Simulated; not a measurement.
Input for the program (plane-wave DFT, PAW):

```yaml
crystal:
  lattice:
    - [3.0735748999, 0.0, 0.0]
    - [0.0, 3.0735748999, 0.0]
    - [0.0, 0.0, 3.0735748999]
  atoms:
    - { symbol: Zn, position: [0.5, 0.5, 0.5] }
    - { symbol: Pd, position: [0.0, 0.0, 0.0] }
basis:
  ecutwfc: 420
kpoints:
  mp_grid: { grid: [14, 14, 14] }
hamiltonian:
  xc: pbe
scf:
  occupations: { method: gaussian, width: 0.1 }
output:
  forces: true
  stress: true
  eigenvalues: true
  populations: true
  write_density: true
  write_potential: true
  elf: true
  volumetric_format: npy
```

Command:
```bash
dft run input.yaml --threads 1 --pin off --max-ram 1331MiB --backend cpu --events-out ev --progress --plain --runs-dir out
```

Computed with DFT PBE, scalar-relativistic, plane waves, PAW.

From the run's log, abridged:

```
Pseudopotentials: kind: paw
Pseudopotential: Zn, paw, valence charge 12, recommended cutoff 420 eV (normal)
Pseudopotential: Pd, paw, valence charge 18, recommended cutoff 420 eV (normal)
Functional definition: PBE
Crystal: 2 atoms, lattice volume = 29.036 Å³
Basis set: ecut = 420 eV, 587 PW (Γ), exchange–correlation on 48×48×48 points (8 copies of the dense FFT grid, shifted against one another)
Bands: 19, of which v1, the nominal top of the filled ones, is band 15 counted from 1 (14 counted from 0)
Symmetry: 48 space group operations
Space group: Pm-3m (ITA 221), of the structure as read, at distance tolerance 3.1e-5 Å
k-points: 120 of 2744
Initial density: superposition of atomic densities (neutral atoms: chi_scale 0, normalization atom), corrected by the library's trained network
Initial wavefunctions: pseudopotential atomic-orbital guess
Functional: x = pbe(κ = 0.804, μ = 0.21951497), c = pbe(β = 0.06672455)
SCF iter   1: F=—  HF=-10292.983448 eV  |F-HF|=—  |Δ(HF+E_count)|=         —  Δρ=1.26e-3  dr2=2.66e-4  ethr=1.77e-3  ⟨swp⟩=5.2  Hψ=10854  notcnv=0
SCF iter   2: F=—  HF=-10292.983856 eV  |F-HF|=—  |Δ(HF+E_count)|=   4.08e-4  Δρ=8.05e-4  dr2=1.52e-4  ethr=8.87e-7  ⟨swp⟩=2.1  Hψ=4221  notcnv=0
SCF iter   3: F=—  HF=-10292.983914 eV  |F-HF|=—  |Δ(HF+E_count)|=   5.82e-5  Δρ=2.80e-4  dr2=2.42e-5  ethr=5.06e-7  ⟨swp⟩=2.0  Hψ=3049  notcnv=0
SCF iter   4: F=—  HF=-10292.983900 eV  |F-HF|=—  |Δ(HF+E_count)|=   1.41e-5  Δρ=8.91e-5  dr2=9.43e-7  ethr=8.07e-8  ⟨swp⟩=2.0  Hψ=3374  notcnv=0
SCF iter   5: F=-10292.983900 eV  HF=-10292.983900 eV  |F-HF|=4.64e-8  |Δ(HF+E_count)|=   4.27e-8  Δρ=2.54e-5  dr2=7.28e-8  ethr=3.14e-9  ⟨swp⟩=2.1  Hψ=3173  notcnv=0
SCF iter   6: F=-10292.983900 eV  HF=-10292.983900 eV  |F-HF|=6.00e-11  |Δ(HF+E_count)|=   7.01e-8  Δρ=5.20e-6  dr2=3.59e-9  ethr=2.43e-10  ⟨swp⟩=5.6  Hψ=13674  notcnv=0
SCF 1 converged in 6 iterations: F = -10292.983900 eV  dr2 = 3.59e-9
SCF converged after 6 iterations
Free energy (F): -10292.983900 eV
Harris-Foulkes:  -10292.983900 eV  (|F-HF|=6.00e-11)
Internal energy: -10292.980134 eV  (E = F + TS)
E sigma→0 (E₀):  -10292.982017 eV
Entropy (-TS):   -0.003766 eV (-1.883 meV/atom)
Fermi energy:    16.099016 eV
--- Per-component energies (eV) ---
  E_band       = -100.103586
  E_kinetic    = 645.899191
  E_local      = -3338.899782  (includes V_loc(G=0)·N_el)
  E_nonlocal   = 829.430119
  E_hartree    = 1376.323149
  E_xc         = -306.685836
  E_vxc        = -264.690190  (∫ρ·V_xc dr)
  E_paw        = -5577.033285  (= ΣΔE_a)
  E_vpaw       = -724.484922  (= ΣTr[D̂ρ^β])
  E_aug_tail   = -0.000128  (compensation charges beyond the density's cutoff)
  E_ewald      = -3922.013562
  E_smearing   = -0.003766  (= −TS)
--- Forces (eV/Å), atoms counted from 1 ---
  atom   1  Zn     0.00000000     0.00000000     0.00000000
  atom   2  Pd     0.00000000     0.00000000     0.00000000
--- Stress (GPa, compression-positive) ---
       -0.713024       0.000000       0.000000
        0.000000      -0.713024       0.000000
        0.000000       0.000000      -0.713024
  P = ⅓ Tr σ = -0.7130 GPa (-7.130 kbar)
--- Band table (eV; the first three rows and the last of 120) ---
  k-point 0: bands = ["-68.5186", "-34.2311", "-34.2311", "-34.2311", "6.8452", "8.5006", "8.5006", "9.1473", "9.1473", "9.1473", "12.3459", "12.3459", "14.1916", "14.1916", "14.1916", "22.4790", "22.4790", "22.4790", "28.7648"]
  k-point 1: bands = ["-68.5185", "-34.2344", "-34.2309", "-34.2309", "6.9360", "8.5155", "8.5242", "9.1440", "9.1440", "9.1528", "12.3372", "12.3705", "14.1205", "14.1205", "14.1861", "21.8457", "22.6542", "22.6542", "28.8613"]
  k-point 2: bands = ["-68.5179", "-34.2437", "-34.2302", "-34.2302", "7.2040", "8.5577", "8.5921", "9.1346", "9.1346", "9.1682", "12.3125", "12.4341", "13.9308", "13.9308", "14.1708", "20.4849", "23.1561", "23.1561", "28.7607"]
  k-point 119: bands = ["-68.5071", "-34.2845", "-34.2845", "-34.2845", "8.8104", "8.8104", "8.8104", "9.4549", "9.4549", "11.2830", "11.2830", "11.2830", "14.8143", "14.8143", "18.5929", "21.4751", "21.4751", "21.4751", "22.7744"]
--- Löwdin populations: 2 sites ---
  site symbol q [e]
     0     Zn     11.4738
     1     Pd     17.6455
  spilling = 0.029357 (of n_electrons = 30.000000)
```

The calculation finished and met its thresholds.

Run time: the PBE single point behind this (2 atoms in its input) took 9.8 s (wall time) on one thread (processor not recorded). The program was a development build.
